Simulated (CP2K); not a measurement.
**TiNi under changes of volume**

One of the cells (13.340 Å³/atom); the others are scaled copies at fixed shape and fractional positions:

```
Ni Ti
1.0
     2.98807    0.00000    0.00000
     0.00000    2.98807    0.00000
     0.00000    0.00000    2.98807
Ni Ti
1 1
Direct
  0.00000 0.00000 0.00000
  0.50000 0.50000 0.50000
```

The cell comes from a database or a generator and needn't be the stable form of this composition.

```yaml
Program: CP2K 2026.2
Functional: LDA
Potentials_or_basis: GTH_POTENTIALS Ni GTH-PADE-q18, Ti GTH-PADE-q12; TZVP-MOLOPT-SR-GTH basis
Density_cutoff: 8163 eV
k_mesh: 9 × 9 × 9
Occupations: fermi-dirac, width 0.1 eV
Spin: collinear spin, ferromagnetic start
Starting_moments: "[1.0, 1.0] μB"
```

```tsv
volume (Å³/atom)	energy over the lowest point (meV/atom)	pressure (GPa)
12.539	0.00	1.7
12.806	1.02	-2.3
13.073	8.45	-6.0
13.340	21.61	-9.2
13.606	39.92	-12.2
13.873	62.82	-14.8
14.140	?	?
```

What does the run at 14.140 Å³/atom give?

Energy over the lowest point 89.83 meV/atom; pressure -17.1 GPa.

Worked out: A Birch-Murnaghan fit of order 3 (a polynomial in V^(-2/3)) to the other rows has its minimum at 12.63 Å³/atom with B0 = V·E''(V) = 196 GPa and B' = 4.3. It gives 89.89 meV/atom at 14.140 Å³/atom, against the run's 89.83, and -dE/dV = -17.4 GPa, against -17.1.

Energies are extrapolated to zero smearing.

Caveats: the basis of atomic orbitals isn't converged, which shifts pressures, moduli and gaps.

Cost: 7 timed runs behind this (LDA single point; inputs of 2 atoms) needed 75 s to 2.3 min of wall time each (median 79 s), on one thread of Arm Neoverse V2. Launch command: `OMP_NUM_THREADS=1 cp2k.psmp -i tini_eos.inp -o tini_eos.out`. The hosts were shared with other jobs, which can slow a run.
